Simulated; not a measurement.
# BP (P6_3mc): further runs, part 2 of 2

### Step 4. Band structure, r2SCAN

input.yaml

```yaml
crystal:
  lattice:
    - [3.1883156361, 0.0, 0.0]
    - [-1.5941578181, 2.7611623362, 0.0]
    - [0.0, 0.0, 5.29007353]
  atoms:
    - { symbol: P, position: [0.3333333333, 0.6666666667, 0.37459266] }
    - { symbol: P, position: [0.6666666667, 0.3333333333, 0.87459266] }
    - { symbol: B, position: [0.3333333333, 0.6666666667, 0.00040734] }
    - { symbol: B, position: [0.6666666667, 0.3333333333, 0.50040734] }
hamiltonian:
  xc: r2scan
  pseudopotentials: { kind: paw }
kpoints:
  mp_grid: { grid: [10, 10, 5] }
  band_path:
    path:
      - [[0.0, 0.0, 0.0], [0.5, 0.0, 0.0], [0.3333333333, 0.3333333333, 0.0], [0.0, 0.0, 0.0], [0.0, 0.0, 0.5], [0.5, 0.0, 0.5], [0.3333333333, 0.3333333333, 0.5], [0.0, 0.0, 0.5]]
      - [[0.5, 0.0, 0.5], [0.5, 0.0, 0.0]]
      - [[0.3333333333, 0.3333333333, 0.0], [0.3333333333, 0.3333333333, 0.5]]
    npoints: 14
scf:
  occupations: { method: fermi_dirac, width: 0.05 }
  n_extra_bands: 10
output:
  forces: true
  stress: true
  eigenvalues: true
  fatbands: true
```

Potentials or basis: built-in PAW.

On the command line:

```
$ dft run input.yaml --threads 2 --pin off --max-ram 5632MiB --backend cpu --events-out ev --progress --plain --runs-dir out
```

Log:

```text
Warning: RAYON_NUM_THREADS=2 ignored (pool sized by the plan → 2); use --threads N
scf.n_extra_bands = 10 over 8 filled bands (N_el = 16.0): the run solves 18 bands
Engine: dft, x86_64-unknown-linux-gnu
Pseudopotentials: kind: paw
Pseudopotential: P, paw, valence charge 5, recommended cutoff 500 eV (meta_gga), P.paw
Pseudopotential: B, paw, valence charge 3, recommended cutoff 500 eV (meta_gga), B.paw
Functional definition: r2SCAN
  parameter k0 = 0.174
  parameter k1 = 0.065
  parameter a1 = 4.9479
  exchange = r2scan_x(k0 = k0, k1 = k1, a1 = a1)
  correlation = r2scan_c
Crystal: 4 atoms, lattice volume = 46.571 Å³
Basis set: ecut = 500 eV, 1153 PW (Γ), exchange–correlation on 96×96×160 points (64 copies of the dense FFT grid, shifted against one another)
Bands: 18, of which v1, the nominal top of the filled ones, is band 8 counted from 1 (7 counted from 0)
Symmetry: 12 space group operations
[... 41 lines left out ...]
  E_ewald      = -570.932300
  E_core_change = -0.218568  (= ΣΔE_core)
  E_smearing   = -0.000000  (= −TS)
  E_closure    = -0.000000  (closes the sum)
  Σ components = -1833.319132   (vs F -1833.319132, Δ=0.00e0)
--- Forces (eV/Å), atoms counted from 1 ---
  atom   1  P      0.00000000     0.00000000    -0.00365811
  atom   2  P     -0.00000000    -0.00000000    -0.00365811
  atom   3  B      0.00000000     0.00000000     0.00367366
  atom   4  B     -0.00000000    -0.00000000     0.00367366
  max |Σ_I F_I| component: 3.11e-5 eV/Å
--- Stress (GPa, compression-positive) ---
        0.410956       0.000000      -0.000000
        0.000000       0.410956      -0.000000
       -0.000000      -0.000000       0.523691
  P = ⅓ Tr σ = 0.4485 GPa (4.485 kbar)
--- Band table (eV; the first three rows and the last of 42) ---
  k-point 0: bands = ["-7.0417", "-3.6394", "-0.2706", "7.3473", "7.3473", "9.1408", "9.6069", "9.6069", "12.5090", "12.5090", "12.9950", "13.1338", "15.6946", "15.6946", "18.0239", "19.2536", "19.2536", "20.6776"]
  k-point 1: bands = ["-6.8557", "-4.3295", "0.7609", "7.4965", "7.4965", "7.7747", "9.2613", "9.2613", "12.8360", "12.8360", "13.2309", "13.5344", "15.3027", "15.3027", "18.4415", "19.8085", "19.8085", "20.8712"]
  k-point 2: bands = ["-6.3051", "-5.4222", "2.8565", "5.3204", "7.9265", "7.9265", "8.5710", "8.5710", "13.4850", "13.5656", "13.5656", "13.7319", "14.4546", "14.4546", "19.7188", "21.1029", "21.3265", "21.3265"]
  k-point 41: bands = ["-2.5070", "-2.1058", "0.3295", "0.7277", "2.6420", "3.4225", "6.0720", "6.5391", "13.0851", "13.3307", "13.9921", "16.1131", "17.6877", "17.8494", "19.1517", "19.1712", "21.2127", "21.7571"]
```

bands.tsv:

```text
# k_distance	band_0	band_1	band_2	band_3	band_4	band_5	band_6	band_7	band_8	band_9	band_10	band_11	band_12	band_13	band_14	band_15	band_16	band_17
# fermi_ev = 10.237665
# lock_threshold_ev = 1e-12
[... 144 lines left out ...]
7.871280	-12.400220	-12.400220	-9.787305	-9.787305	-7.817614	-6.974392	-3.923617	-3.923617	3.131605	3.131605	3.283253	5.911181	8.086230	8.086230	9.240325	9.742191	10.053615	10.053615
7.913699	-12.375583	-12.375583	-9.856450	-9.856450	-7.695571	-7.130164	-3.788716	-3.788716	2.938401	2.938401	3.705259	5.478080	8.098317	8.098317	9.265369	9.618718	10.035279	10.035279
7.956118	-12.359816	-12.359816	-9.899161	-9.899161	-7.565011	-7.281345	-3.703306	-3.703306	2.818108	2.818108	4.140331	5.032642	8.105938	8.105938	9.323246	9.505210	10.023447	10.023447
7.998537	-12.354381	-12.354381	-9.913613	-9.913613	-7.426647	-7.426647	-3.674023	-3.674023	2.777214	2.777214	4.584467	4.584467	8.108543	8.108543	9.405226	9.405226	10.019364	10.019364
```

Run time: 14 s. Hardware: 2 threads of Intel Xeon at 2.70GHz, shared host; peak memory 0.45 GiB.

Results:

```yaml
Free_energy: -1833.3191 eV
Pressure: 0.4 GPa
Largest_force: 0.004 eV/Å
Band_gap_on_the_k_mesh: 1.33 eV, indirect (least direct gap 2.90 eV)
Band_gap_along_the_path: 1.18 eV, indirect (least direct gap 2.90 eV)
```

Forces in eV/Å, atoms in the order of the input:
```
P    0.000  0.000 -0.004
P    0.000  0.000 -0.004
B    0.000  0.000  0.004
B    0.000  0.000  0.004
```

Levels at the corners of the path, in eV from the valence-band top:
```tsv
point	band 4	band 5	band 6	band 7	band 8	band 9	band 10	band 11	band 12	band 13
Γ	-2.26	-2.26	-0.47	0.00	0.00	2.90	2.90	3.39	3.53	6.09
M	-7.71	-6.77	-4.62	-4.43	-2.21	1.36	4.03	4.73	5.04	6.85
K	-7.88	-7.85	-5.29	-5.29	-5.07	1.18	7.85	7.85	8.19	8.52
Γ	-2.26	-2.26	-0.47	0.00	0.00	2.90	2.90	3.39	3.53	6.09
A	-5.54	-1.38	-1.38	-1.38	-1.38	4.02	4.02	4.39	4.39	4.39
L	-9.57	-3.67	-3.67	-3.55	-3.55	2.39	2.39	2.94	2.94	8.26
H	-9.28	-6.80	-6.80	-3.04	-3.04	3.41	3.41	5.22	5.22	8.74
A	-5.54	-1.38	-1.38	-1.38	-1.38	4.02	4.02	4.39	4.39	4.39
L	-9.57	-3.67	-3.67	-3.55	-3.55	2.39	2.39	2.94	2.94	8.26
M	-7.71	-6.77	-4.62	-4.43	-2.21	1.36	4.03	4.73	5.04	6.85
K	-7.88	-7.85	-5.29	-5.29	-5.07	1.18	7.85	7.85	8.19	8.52
H	-9.28	-6.80	-6.80	-3.04	-3.04	3.41	3.41	5.22	5.22	8.74
```

Caveat: the k mesh misses the band edges, so the gap on the mesh is wider than the one along the path; the PAW data sets come from PBE, with cores solved anew for the run's functional, which leaves a small shift of forces and pressure. r2SCAN opens gaps a little over a GGA but as a rule still falls short of measured ones.

### Step 5. The runs side by side

```csv
task,level,k mesh,cutoff (eV),smearing,points for each segment of the path,gap on the mesh (eV)
Born charges and dielectric tensor,PBE,8 × 8 × 4,420,fixed,-,1.18
phonons,PBE,8 × 8 × 4,420,fixed,-,1.18
band structure,r2SCAN,10 × 10 × 5,500,fermi-dirac 0.05 eV,14,1.33
```

Alike in all rows: potentials or basis built-in PAW; no spin polarisation; cell as given.

On the cell as given the gap runs from 1.18 eV (PBE) to 1.18 eV (r2SCAN); the meshes differ, which moves gaps too.

Caveats: the k mesh misses the band edges, so the gap on the mesh is wider than the one along the path (some runs); the PAW data sets come from PBE, with cores solved anew for the run's functional, which leaves a small shift of forces and pressure (some runs).

Total energies depend on the potentials used, so only differences within one code and one set of settings carry meaning.
